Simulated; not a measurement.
# From MgO to BaO

Method: DFT PBE, scalar-relativistic, plane waves, PAW. Settings: cutoff 420 eV, Γ-centred meshes spaced at most about 0.3 Å⁻¹ (2π included), Gaussian smearing. No spin polarisation.

Energies over the elements count from the elements' standard structures at the same level (O₂ as a molecule), with no fitted energy shifts.

MgO in the wurtzite type (P6_3mc (No. 186); Materials Project) has a = 3.315 Å, c = 5.118 Å, 12.18 Å³/atom, shortest distance 1.99 Å (Mg–O), formation energy -2.617 eV/atom, a gap of 3.41 eV on its mesh:

Space group P6_3mc (No. 186). a = 3.315 Å, b = 3.315 Å, c = 5.118 Å, α = 90.00°, β = 90.00°, γ = 120.00°
```
atom  site  symmetry       x       y       z
  Mg    2b       3m.  0.3333  0.6667  0.0062
   O    2b       3m.  0.3333  0.6667  0.3984
```

Question: The element Ba takes the place of Mg, and the cell is relaxed in the same type. What changes?

Answer: BaO (Materials Project) has a = 4.338 Å, c = 6.459 Å, 26.31 Å³/atom, shortest distance 2.59 Å (Ba–O), formation energy -2.510 eV/atom, a gap of 2.14 eV on its mesh. The volume per atom changes by +116.1 % and the formation energy by +0.107 eV/atom (from unrounded values). The gap narrows by 1.27 eV. The covalent radius goes from 1.41 Å (Mg) to 2.15 Å (Ba), a change of +0.74 Å, and the nearest contact of that site goes from 1.99 Å (Mg–O) to 2.59 Å (Ba–O); the electronegativity goes from 1.31 to 0.89. The lowest form of MgO computed here is another, rock salt type, Fm-3m (Materials Project, matches COD), 68 meV/atom lower. The lowest form of BaO computed here is another, rock salt type, Fm-3m (COD), 10 meV/atom lower.

```
Ba O
1.0
     4.33774    0.00000    0.00000
    -2.16887    3.75660    0.00000
     0.00000    0.00000    6.45949
Ba O
2 2
Direct
  0.66667 0.33333 0.48718
  0.33333 0.66667 0.98718
  0.66667 0.33333 0.88782
  0.33333 0.66667 0.38782
```

Kohn–Sham gaps at this level usually fall short of measured ones. A cell with a lower form of its own composition isn't stable at this level. Some structure types and database cells were kept out of the candidates from the start, so a known form may be missing.
